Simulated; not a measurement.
## Zr2Rh: what changed settings do

The reference input for the program (plane-wave DFT with PAW):

```yaml
crystal:
  lattice:
    - [-3.238770851, 3.2479985191, 2.8398335002]
    - [3.238770851, -3.2479985191, 2.8398335002]
    - [3.238770851, 3.2479985191, -2.8398335002]
  atoms:
    - { symbol: Zr, position: [0.8319431, 0.16794638, 0.99988948] }
    - { symbol: Zr, position: [0.16805691, 0.83205362, 0.00011052] }
    - { symbol: Zr, position: [0.33194309, 0.33205362, 0.66399671] }
    - { symbol: Zr, position: [0.6680569, 0.66794638, 0.33600329] }
    - { symbol: Rh, position: [0.25, 0.75, 0.5] }
    - { symbol: Rh, position: [0.75, 0.25, 0.5] }
basis:
  ecutwfc: 420
kpoints:
  mp_grid: { grid: [4, 4, 4] }
hamiltonian:
  xc: pbe
scf:
  occupations: { method: gaussian, width: 0.1 }
output:
  forces: true
  stress: true
  eigenvalues: true
```

Command:

```bash
dft run input.yaml --threads 1 --pin off --max-ram 1331MiB --backend cpu --events-out ev --progress --plain --runs-dir out
```

The run converges in 6 SCF iterations on 18 irreducible k-points: pressure 1.06 GPa, largest force 0.229 eV/Å, no gap.

Settings here are deliberately varied, not converged. Each trial's input is given as a difference from the reference's; energies are extrapolated to zero smearing where there is one, and pressure is positive in compression. Charged cells sit in a uniform background, and their pressures hang on that convention.

**Question.** Trial 1:

```diff
+total_charge: 2
 kpoints:
-  mp_grid: { grid: [4, 4, 4] }
+  mp_grid: { grid: [1, 1, 1], shift: [0.06, 0.63, 0.76] }
+  band_path: { path: [[0, 0, 0], [0.5, 0, 0], [0.5, 0.5, 0.5]], npoints: 4 }
 hamiltonian:
+  hubbard: { sites: [{ species: Rh, l: d, u: 7.0, j: 0.55 }] }
 scf:
+  algorithm: direct_min
+  max_iter: 95
 output:
-  eigenvalues: true
+  eigenvalues: false
```

How does this run end?

**Answer.** The run converges in 10 SCF iterations on 1 irreducible k-point: pressure 16.84 GPa (with the neutralising background of the charged cell), largest force 2.202 eV/Å. Under a U the state reached may not be the lowest.

**Question.** Trial 2 (volume scaled):

```diff
 crystal:
   lattice:
-    - [-3.238770851, 3.2479985191, 2.8398335002]
-    - [3.238770851, -3.2479985191, 2.8398335002]
-    - [3.238770851, 3.2479985191, -2.8398335002]
+    - [-3.4030334529, 3.412729126, 2.9838629673]
+    - [3.4030334529, -3.412729126, 2.9838629673]
+    - [3.4030334529, 3.412729126, -2.9838629673]
 scf:
-  occupations: { method: gaussian, width: 0.1 }
+  occupations: { method: gaussian }
+  n_extra_bands: 20
```

How does this run end?

**Answer.** The run converges in 6 SCF iterations on 18 irreducible k-points: energy 156 meV per atom above the reference, pressure -14.57 GPa, largest force 0.261 eV/Å, no gap.

**Question.** Trial 3:

```diff
 basis:
+  ecutrho_ratio: 5
 hamiltonian:
+  dispersion: d4
```

What does the program give?

**Answer.** The run converges in 6 SCF iterations on 18 irreducible k-points: pressure -1.66 GPa, largest force 0.238 eV/Å, no gap.

**Question.** Trial 4:

```diff
 hamiltonian:
+  dispersion: d3bj
```

What does the program give?

**Answer.** The run converges in 6 SCF iterations on 18 irreducible k-points: pressure -3.62 GPa, largest force 0.236 eV/Å, no gap.

**Question.** Trial 5:

```diff
 basis:
-  ecutwfc: 420
+  ecutwfc: "24 Ha"
+  precision: f64
 hamiltonian:
-  xc: pbe
+  xc: pbesol
 scf:
-  occupations: { method: gaussian, width: 0.1 }
+  occupations: { method: cold, width: "0.005 Ry" }
```

What does the program give?

**Answer.** The run converges in 6 SCF iterations on 18 irreducible k-points: pressure -4.19 GPa, largest force 0.127 eV/Å, no gap.

**Question.** Trial 6 (origin moved):

```diff
 crystal:
   atoms:
-    - { symbol: Zr, position: [0.8319431, 0.16794638, 0.99988948] }
-    - { symbol: Zr, position: [0.16805691, 0.83205362, 0.00011052] }
-    - { symbol: Zr, position: [0.33194309, 0.33205362, 0.66399671] }
-    - { symbol: Zr, position: [0.6680569, 0.66794638, 0.33600329] }
-    - { symbol: Rh, position: [0.25, 0.75, 0.5] }
-    - { symbol: Rh, position: [0.75, 0.25, 0.5] }
+    - { symbol: Zr, position: [1.753943095, 0.2089463825, 1.6758894775] }
+    - { symbol: Zr, position: [1.090056905, 0.8730536175, 0.6761105225] }
+    - { symbol: Zr, position: [1.253943095, 0.3730536175, 1.3399967125] }
+    - { symbol: Zr, position: [1.590056905, 0.7089463825, 1.0120032875] }
+    - { symbol: Rh, position: [1.172, 0.791, 1.176] }
+    - { symbol: Rh, position: [1.672, 0.291, 1.176] }
 basis:
+  ecutrho_ratio: 8
 scf:
-  occupations: { method: gaussian, width: 0.1 }
+  occupations: { method: tetrahedron }
+  n_extra_bands: 5
```

What does the program give?

**Answer.** The run converges in 7 SCF iterations on 18 irreducible k-points: energy 0.63 meV per atom above the reference, pressure 0.98 GPa, largest force 0.258 eV/Å, no gap. It warns that the printed bands weren't solved further after the SCF; that forces and stress under tetrahedra may miss the energy's slope.

**Question.** Trial 7:

```diff
 basis:
-  ecutwfc: 420
+  ecutwfc: "14 Ha"
 scf:
+  mixing: { beta: 0.16 }
+  initial_density: { chi_scale: 0, normalization: atom }
+  convergence: { dr2_threshold: "1e-5 eV" }
+  max_iter: 65
```

How does this run end?

**Answer.** The run converges in 7 SCF iterations on 18 irreducible k-points: energy 1.23 meV per atom above the reference, pressure 1.08 GPa, largest force 0.230 eV/Å, no gap. It warns that the cutoff lies under the recommended one, 420 eV for these potentials; that the SCF threshold is loose for the forces; that the SCF threshold is loose for the stress.

**Question.** Trial 8:

```diff
 basis:
-  ecutwfc: 420
+  ecutwfc: "44 Ry"
 hamiltonian:
-  xc: pbe
+  xc: rpbe
 scf:
-  occupations: { method: gaussian, width: 0.1 }
+  occupations: { method: methfessel_paxton, width: 0.19 }
```

How does this run end?

**Answer.** The run converges in 6 SCF iterations on 18 irreducible k-points: pressure 3.76 GPa, largest force 0.256 eV/Å, no gap. Forces of RPBE on these PAW sets can be off by 10 %.

**Question.** Trial 9:

```diff
 basis:
+  ecutrho_ratio: 12
 kpoints:
-  mp_grid: { grid: [4, 4, 4] }
+  mp_grid: { kspacing: 0.95 }
 output:
-  forces: true
-  stress: true
+  forces: false
+  stress: false
+relax:
+  adjacent_minimum: "off"
+  f_tol: 0.03
+  max_steps: 5
```

What happens?

**Answer.** The relaxation ends after 4 steps and 25 SCF iterations, 4.49 meV per atom in free energy under its start, at 19.92 Å³/atom: energy 60.3 meV per atom above the reference, largest force 0.023 eV/Å, no gap.

**Question.** Trial 10:

```diff
 scf:
-  occupations: { method: gaussian, width: 0.1 }
+  occupations: { method: gaussian, width: 0.4 }
+  max_iter: 100
 output:
+  dos: { method: smearing }
```

What happens?

**Answer.** The run converges in 6 SCF iterations on 18 irreducible k-points: energy 0.61 meV per atom above the reference, pressure 1.51 GPa, largest force 0.241 eV/Å, no gap.

Wall time of the runs with 6 atoms in the input: PBE+D3(BJ) single point, 2.2 s; PBE+D4 single point, 2.4 s; PBE single point (5 runs), 2.4 to 2.9 s each; PBE+U single point, 3.4 s; RPBE single point, 3.7 s; PBEsol single point, 4.7 s; PBE relaxation, 5.4 s. They ran on one thread (processor not recorded). Each time covers all that its run computed. The program was a development build.
